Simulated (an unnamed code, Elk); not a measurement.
# Equation of state of Al under PBEsol

The structure is cubic, space group Im-3m (No. 229). Conventional cell: a = 3.182 Å, b = 3.182 Å, c = 3.182 Å, α = 90.00°, β = 90.00°, γ = 90.00°. Al (site symmetry m-3m) is surrounded by 8 Al at 2.76 Å.

This isn't the form of Al at room conditions, which is fcc.

The cell was scaled at fixed shape and fractions and run with Elk, all-electron APW+lo, large basis; PBEsol, k mesh 12 × 12 × 12 on the cell of 1 atom, fermi-dirac occupations of 0.05 eV, no spin polarisation, no spin-orbit coupling. Energies are those that the program minimises, any entropy of the smearing included. For a metal such a mesh isn't converged to the digits shown.

| V (Å³/atom) | energy over the lowest row (meV/atom) |
| --- | --- |
| 15.1488 | 32.97 |
| 15.4711 | 19.09 |
| 15.7934 | ? |
| 16.1157 | 2.97 |
| 16.4380 | 0.00 |
| 16.7603 | 0.03 |
| 17.0827 | 2.78 |

**Question.** Fit the third-order Birch-Murnaghan form, give V0, B0 and B′, and predict the energy left open.

**Answer.** With y = (V0/V)^(2/3), E = E0 + (9 V0 B0/16) [(y - 1)³ B′ + (y - 1)² (6 - 4y)]. Least squares through the rows shown give V0 = 16.5946 Å³/atom, E0 = -0.34 meV, B0 = 72.98 GPa (1 eV/Å³ = 160.218 GPa) and B′ = 3.93, with a largest miss of 0.01 meV. At V = 15.7934 the form with these constants gives 9.22 meV; the run gave 9.23 meV an atom. Other set-ups at this level, from all their volumes (Å³/atom, GPa): unnamed code, all-electron LAPW, scalar-relativistic: V0 16.592, B0 73.18.

The energy well is shallow and slightly steeper on compression than on expansion, as expected for a simple sp metal. Squeezing the cell raises the kinetic energy of the nearly free electrons and, at closer range, the core-valence repulsion, faster than the electrostatic and exchange attraction can compensate. With no partly filled d shell to add directional cohesion, the resistance to compression stays modest. The fitted B′ of 3.93 lies close to the value at which the Birch-Murnaghan energy becomes purely quadratic in Eulerian strain, so the curve holds little anharmonicity beyond that built into the strain measure. This helps explain why the omitted point is recovered so well, though it is an interpolation and tests smoothness more than predictive reach. The close match in V0 and B0 with the other all-electron set-up suggests that numerical differences between the two are small; it doesn't test the functional. A positive bulk modulus also doesn't establish mechanical stability, since uniform scaling never probes the tetragonal shear that carries bcc Al towards fcc.

Wall time of the runs: PBEsol equation of state in the unnamed code, 13 s on one thread of AMD EPYC 7R43 (Zen 3). The hosts were shared with other jobs. The unnamed code was a development build.
